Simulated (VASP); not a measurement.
# Ti2C (R-3m) in VASP: further runs

The runs below take Ti2C through single point, with LDA.

All numbers are computed with VASP 6.6.1; they aren't measurements. Logs are shortened: lines on timing, memory, paths and dates and some standing lists are left out, and cuts for length are marked.

### 1 The crystal as given

Symmetry: R-3m, No. 166, trigonal system. The conventional cell has a = 3.081 Å, b = 3.081 Å, c = 14.441 Å, α = 90.00°, β = 90.00°, γ = 120.00°. Ti (site symmetry 3m) has 3 C at 2.11 Å as nearest neighbours. C (site symmetry -3m) is surrounded by 6 Ti at 2.11 Å.

The cell comes from a database or a generator and needn't be the stable form of this composition.

### 2 Single point, LDA

Contents of INCAR:

```
PREC = Accurate ; ENCUT = 460
EDIFF = 1E-4 ; ISMEAR = 0
SIGMA = 0.05 ; LREAL = False
LASPH = True ; NELM = 100
ALGO = Normal ; ISIF = 2
LWAVE = False ; LCHARG = False
GGA = CA ; ADDGRID = False
```

Contents of KPOINTS:

```
regular mesh
0
Gamma
  4 4 4
```

Contents of POSCAR:

```
Ti2C
1.0
    1.5406981810      0.8895225095      4.8137698526
   -1.5406981810      0.8895225095      4.8137698526
    0.0000000000     -1.7790450191      4.8137698526
Ti C
2 1
Direct
    0.7450900000      0.7988020000      0.7202090000
    0.2271710000      0.2861310000      0.2134460000
    0.5076900000      0.5134780000      0.4918170000
```

Potentials or basis: VASP PAW LDA potentials, release 64 (Ti_sv, C).

Run with:

```bash
$ cat potpaw_LDA.64/Ti_sv/POTCAR potpaw_LDA.64/C/POTCAR > POTCAR
$ mpirun -np 1 vasp_std > vasp.out
```

OUTCAR:

```text
PREC = Accurate
   ENCUT = 460
   EDIFF = 1E-4
   ISMEAR = 0
   LREAL = False
   LASPH = True
   NELM = 100
   ISIF = 2
   GGA = CA

 Found     36 irreducible k-points:

 Following reciprocal coordinates:
            Coordinates               Weight
  0.000000  0.000000  0.000000      1.000000
  0.250000  0.000000 -0.000000      2.000000
  0.000000  0.250000 -0.000000      2.000000
 -0.000000 -0.000000  0.250000      2.000000
  0.500000  0.000000 -0.000000      1.000000
  0.000000  0.500000 -0.000000      1.000000
   k-points           NKPTS =     36   k-points in BZ     NKDIM =     36   number of bands    NBANDS=     18
   number of dos      NEDOS =    301   number of ions     NIONS =      3
   total plane-waves  NPLWV =  46656
   dimension x,y,z NGX =    36 NGY =   36 NGZ =   36
   dimension x,y,z NGXF=    72 NGYF=   72 NGZF=   72
   ions per type =               2   1
   NGX,Y,Z   is equivalent  to a cutoff of  11.66, 11.66, 11.66 a.u.
   NGXF,Y,Z  is equivalent  to a cutoff of  23.32, 23.32, 23.32 a.u.
 SYSTEM =  unknown system
   PREC   = accura    normal or accurate (medium, high low for compatibility)
   ISTART =      0    job   : 0-new  1-cont  2-samecut
   ICHARG =      2    charge: 1-file 2-atom 10-const
   ISPIN  =      1    spin polarized calculation?
   LNONCOLLINEAR =      F non collinear calculations
   LSORBIT =      F    spin-orbit coupling
   LASPH  =      T    aspherical Exc in radial PAW
   ENCUT  =  460.0 eV  33.81 Ry    5.81 a.u.   8.97  8.97  8.97*2*pi/ulx,y,z
   NELM   =    100;   NELMIN=  2; NELMDL= -5     # of ELM steps
   EDIFF  = 0.1E-03   stopping-criterion for ELM
   LREAL  =      F    real-space projection
   EDIFFG = 0.1E-02   stopping-criterion for IOM
   NSW    =      0    number of steps for IOM
   IBRION =     -1    ionic relax: 0-MD 1-quasi-New 2-CG
   NFREE  =      0    steps in history (QN), initial steepest desc. (CG)
   ISIF   =      2    stress and relaxation
   ISYM   =      2    0-nonsym 1-usesym 2-fastsym
   POTIM  = 0.5000    time-step for ionic-motion
   TEBEG  =    0.0;   TEEND  =   0.0 temperature during run
   PSTRESS=    0.0 pullay stress
   NELECT =      28.0000    total number of electrons
   NUPDOWN=      -1.0000    fix difference up-down
   EMIN   =  10.00;   EMAX   =-10.00  energy-range for DOS
   EFERMI =   0.00;   METHOD = LEGACY
   ISMEAR =     0;   SIGMA  =   0.05  broadening in eV -4-tet -1-fermi 0-gaus
   EFERMI_NEDOS =   21; number of points for ismear=-14 and -15
   IALGO  =     38    algorithm
   IMIX   =      4    mixing-type and parameters
     AMIX     =   0.40;   BMIX     =  1.00
     AMIX_MAG =   1.60;   BMIX_MAG =  1.00
  volume/ion in A,a.u.               =      13.19        89.04
  Fermi-wavevector in a.u.,A,eV,Ry     =   1.458670  2.756487 28.949376  2.127719
  Thomas-Fermi vector in A             =   2.575328
   LORBIT       =      0    0 simple, 1 ext, 2 COOP (PROOUT), +10 PAW based schemes
   GGA     = CA    functional components
   LHFCALC =     F    Hartree Fock is set to
   AEXX    =    0.0000 exact exchange contribution
   IVDW    =     0    specifies the selected vdW correction
   LEPSILON=     F    determine dielectric tensor
   LRPA    =     F    only Hartree local field effects (RPA)
 non-spin polarized calculation
 Gauss-broadening in eV      SIGMA  =   0.05
  energy-cutoff  :      460.00
  volume of cell :       39.58
 maximum number of plane-waves:       922
   NGX = 17   NGY = 17   NGZ = 17

 number of electron      28.0000000 magnetization

 Free energy of the ion-electron system (eV)
  ---------------------------------------------------
  ext. energy  EPLUGINS =         0.00000000
  ---------------------------------------------------
  free energy    TOTEN  =       -29.17116072 eV

  energy without entropy =      -29.16849466  energy(sigma->0) =      -29.16982769

 E-fermi :   8.1734     XC(G=0): -12.0750

 val. band max:        8.1681002743   @ k =   0.2500   0.0000  -0.2500
 cond. band min:       8.2258850680   @ k =   0.5000   0.0000  -0.0000
 fundamental gap:      0.0577847936
 Fermi energy:         8.1734454625

 k-point     1 :       0.0000    0.0000    0.0000
  band No.  band energies     occupation
      1     -47.8861      2.00000
      2     -47.7397      2.00000
      3     -24.8862      2.00000
      4     -24.3153      2.00000
      5     -24.3019      2.00000
      6     -24.2767      2.00000
[... 10 lines left out ...]
     17      10.0324      0.00000
     18      10.0568      0.00000

 k-point     2 :       0.2500    0.0000   -0.0000
  band No.  band energies     occupation
      1     -47.8517      2.00000
      2     -47.7277      2.00000
      3     -24.7928      2.00000
      4     -24.4906      2.00000
      5     -24.3850      2.00000
      6     -24.3531      2.00000
[... 10 lines left out ...]
     17       9.6337      0.00000
     18      10.4025      0.00000

 k-point     3 :       0.0000    0.2500   -0.0000
  band No.  band energies     occupation
      1     -47.8514      2.00000
      2     -47.7282      2.00000
      3     -24.7920      2.00000
      4     -24.5003      2.00000
      5     -24.3688      2.00000
      6     -24.3483      2.00000
[... 10 lines left out ...]
     17       9.6749      0.00000
     18      10.4392      0.00000

 k-point     4 :      -0.0000   -0.0000    0.2500
  band No.  band energies     occupation
      1     -47.8515      2.00000
      2     -47.7280      2.00000
      3     -24.7930      2.00000
      4     -24.4940      2.00000
      5     -24.3860      2.00000
      6     -24.3503      2.00000
[... 10 lines left out ...]
     17       9.6336      0.00000
     18      10.4144      0.00000

 k-point     5 :       0.5000    0.0000   -0.0000
  band No.  band energies     occupation
      1     -47.8143      2.00000
      2     -47.7183      2.00000
      3     -24.7053      2.00000
      4     -24.6559      2.00000
      5     -24.4989      2.00000
      6     -24.4160      2.00000
[... 10 lines left out ...]
     17      10.8720      0.00000
     18      10.9352      0.00000

 k-point     6 :       0.0000    0.5000   -0.0000
  band No.  band energies     occupation
      1     -47.8135      2.00000
      2     -47.7194      2.00000
      3     -24.7000      2.00000
      4     -24.6644      2.00000
      5     -24.4863      2.00000
      6     -24.4176      2.00000
[... 10 lines left out ...]
     17      10.9267      0.00000
     18      10.9655      0.00000

 [... further k-points ...]

------------------------ aborting loop because EDIFF is reached ----------------------------------------

  FORCE on cell =-STRESS in cart. coord.  units (eV):
  Direction    XX          YY          ZZ          XY          YZ          ZX
  --------------------------------------------------------------------------------------
  -------------------------------------------------------------------------------------
  Total       -1.6816160     -1.5711321     -1.4424955      0.2199780      0.1177742      0.1544826
  in kB      -68.0653903    -63.5934208    -58.3867034      8.9038676      4.7670490      6.2528646
  external PRESSURE =     -63.3485048 kB  Pullay stress =       0.0000000 kB

 VOLUME and BASIS-vectors are now :
 -----------------------------------------------------------------------------
  energy-cutoff  :      460.00
  volume of cell :       39.58
      direct lattice vectors                 reciprocal lattice vectors
     1.540698181  0.889522510  4.813769853     0.324528195  0.187366441  0.069245798
    -1.540698181  0.889522510  4.813769853    -0.324528195  0.187366441  0.069245798
     0.000000000 -1.779045019  4.813769853     0.000000000 -0.374732882  0.069245798

 POSITION                                       TOTAL-FORCE (eV/Angst)
 -----------------------------------------------------------------------------------
     -0.08275      0.09204     10.89886         0.509577     -0.439900      0.260771
     -0.09084      0.07686      3.49840         0.735087     -0.324419      0.821950
     -0.00892      0.03339      7.28316        -1.244664      0.764320     -1.082720
 -----------------------------------------------------------------------------------
    total drift:                               -0.000048      0.000024      0.005222

  FREE ENERGIE OF THE ION-ELECTRON SYSTEM (eV)
  ---------------------------------------------------
  free  energy   TOTEN  =       -29.1711607229 eV

  energy  without entropy=      -29.1684946608  energy(sigma->0) =      -29.16982769
```

Run time: 32 s. Hardware: 1 thread of AMD EPYC 9R14 (Zen 4), shared host; peak memory 0.14 GiB.

These settings aren't checked as converged: the numbers below hold their error.

Results:

```
Free energy            : -29.1712 eV
Pressure               : -6.3 GPa
Largest force          : 1.818 eV/Å
Band gap on the k mesh : none (metal or under the smearing width)
```

Caveat: the k mesh is coarse (spacing up to 0.60 Å⁻¹), so the values aren't converged; the cutoff is under 1.25 times the usual one of these potentials, so pressure, stress and relaxed cells hold a basis-set (Pulay) error.

### 3 Single point, LDA

INCAR, as its differences from that of step 2:

```diff
@@ -1,3 +1,3 @@
 PREC = Accurate ; ENCUT = 460
-EDIFF = 1E-4 ; ISMEAR = 0
+EDIFF = 1E-5 ; ISMEAR = 0
 SIGMA = 0.05 ; LREAL = False
```

KPOINTS is that of step 2.

Contents of POSCAR:

```
Ti2C
1.0
    1.5406981810      0.8895225095      4.8137698526
   -1.5406981810      0.8895225095      4.8137698526
    0.0000000000     -1.7790450191      4.8137698526
Ti C
2 1
Direct
    0.7545021700      0.7545021700      0.7545021700
    0.2454978300      0.2454978300      0.2454978300
    0.5000000000      0.5000000000      0.5000000000
```

Potentials or basis: VASP PAW LDA potentials, release 64 (Ti_sv, C).

Run with:

```bash
$ cat potpaw_LDA.64/Ti_sv/POTCAR potpaw_LDA.64/C/POTCAR > POTCAR
$ mpirun -np 1 vasp_std > vasp.out
```

It took 16 s on 1 thread of AMD EPYC 9R14 (Zen 4), shared host; peak memory 0.13 GiB.

These settings aren't checked as converged: the numbers below hold their error.

What came out:

```yaml
Free_energy: -29.2805 eV
Pressure: -9.3 GPa
Largest_force: 0.323 eV/Å
Band_gap_on_the_k_mesh: none (metal or under the smearing width)
```

Caveat: the k mesh is coarse (spacing up to 0.60 Å⁻¹), so the values aren't converged; the cutoff is under 1.25 times the usual one of these potentials, so pressure, stress and relaxed cells hold a basis-set (Pulay) error.

### 4 For comparison

An earlier run on the cell as given: functional PBE; potentials or basis VASP PAW PBE potentials, release 64 (Ti_sv, C); cutoff 520 eV; k mesh 10 × 10 × 10; occupations fermi-dirac, width 0.05 eV; no spin polarisation.

* Pressure: 0.7 GPa
* Largest force: 0.043 eV/Å
* Band gap on the k mesh: none (metal or under the smearing width)
